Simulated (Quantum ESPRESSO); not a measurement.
**CrB2: single point with PBE**

CrB2:

```
Cr B
1.0
     2.97000    0.00000    0.00000
    -1.48500    2.57210    0.00000
     0.00000    0.00000    3.07000
Cr B
1 2
Direct
  0.00986 0.02030 0.00282
  0.66741 0.34116 0.48486
  0.33311 0.65366 0.51382
```

The cell isn't the ideal one: atoms moved at random, drawn with an rms of 0.05 Å.

```yaml
Program: Quantum ESPRESSO 7.5
Task: single point
Functional: PBE
Potentials_or_basis: SSSP 1.3 efficiency PBE
Cutoff: 748 eV
Density_cutoff: 5987 eV
k_mesh: 10 × 10 × 9
Occupations: fermi-dirac, width 0.05 eV
Spin: collinear spin, ferromagnetic start
Starting_moments: "[3.0, 0.0, 0.0] μB"
```

```json
{
 "Pressure": "-3.5 GPa",
 "Largest force": "1.308 eV/Å",
 "Band gap on the k mesh": "none (metal or under the smearing width)",
 "Net moment": "1.28 μB per cell",
 "Absolute moment": "1.38 μB per cell",
 "Site moments": "Cr +1.20; B -0.01 μB",
 "Valence electrons inside the program's atomic spheres": "Cr 11.61; B 1.24"
}
```

Forces on the atoms (eV/Å):
```
Cr   0.039 -0.556 -0.090
B    0.515 -0.554  0.504
B   -0.554  1.110 -0.414
```

Stress tensor (GPa, compression positive):
```
-0.79 -1.48  0.03
-1.48 -4.55 -0.08
 0.03 -0.08 -5.31
```

Levels at points of the mesh, in eV from the Fermi level:
Spin up:
| k point | band 8 | band 9 | band 10 | band 11 | band 12 | band 13 | band 14 | band 15 |
| --- | --- | --- | --- | --- | --- | --- | --- | --- |
| (0.00, 0.00, 0.00) | -3.62 | -2.76 | -0.49 | -0.46 | 1.81 | 2.33 | 4.74 | 5.80 |
| (0.00, -0.50, 0.00) | -4.18 | -3.76 | -0.84 | -0.06 | 0.42 | 3.67 | 5.60 | 7.21 |
| (0.50, -0.50, 0.00) | -3.95 | -3.52 | -0.89 | -0.06 | 0.42 | 3.00 | 5.76 | 7.21 |
| (-0.50, 0.00, 0.00) | -4.07 | -3.54 | -0.87 | -0.06 | 0.42 | 3.35 | 5.66 | 7.13 |
Spin down:
```
            k point  band 7  band 8  band 9  band 10  band 11  band 12
 (0.00, 0.00, 0.00)   -3.14   -2.76   -2.46     0.45     0.53     2.58
(0.00, -0.50, 0.00)   -4.18   -3.81   -2.81     0.10     1.23     1.97
(0.50, -0.50, 0.00)   -3.96   -3.53   -2.65     0.01     1.20     1.95
(-0.50, 0.00, 0.00)   -4.07   -3.67   -2.69     0.04     1.21     1.96
```

Wall time 7.1 min on 1 thread of Arm Neoverse V1, with other jobs on the host, peak memory 0.41 GiB.

Caveat: a cell with one magnetic atom can't hold antiferromagnetic order, which such compounds often take.
